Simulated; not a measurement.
Crystal: NaBi.

```
CELL_PARAMETERS angstrom
3.40520 0.00000 0.00000
0.00000 3.40520 0.00000
0.00000 0.00000 4.86714
ATOMIC_POSITIONS crystal
Bi 0.00000 0.00000 0.00000
Na 0.50000 0.50000 0.50000
```

The cell is a database's computed one.

Program: an electronic-structure code. Alike in all runs: task band structure; potentials or basis built-in PAW; cell as given; smearing fermi-dirac 0.05 eV. Hardware: 2 threads of Intel(R) Xeon(R) Processor @ 2.50GHz (Skylake/Cascade Lake), with other jobs on the host.

Problem. Order these runs on this cell by their wall time, lowest first.
A. level BLYP; spin off; k mesh 8 × 8 × 6; cutoff (eV) 420
B. level r2SCAN; spin off; k mesh 8 × 8 × 6; cutoff (eV) 500
C. level r2SCAN; spin SOC, no magnetisation; k mesh 6 × 6 × 5; cutoff (eV) 500
D. level PBEsol; spin SOC, no magnetisation; k mesh 6 × 6 × 5; cutoff (eV) 420

Solution. A (6 s), B (14 s), D (32 s), C (67 s).

Runs at the PBE level aren't shown here.
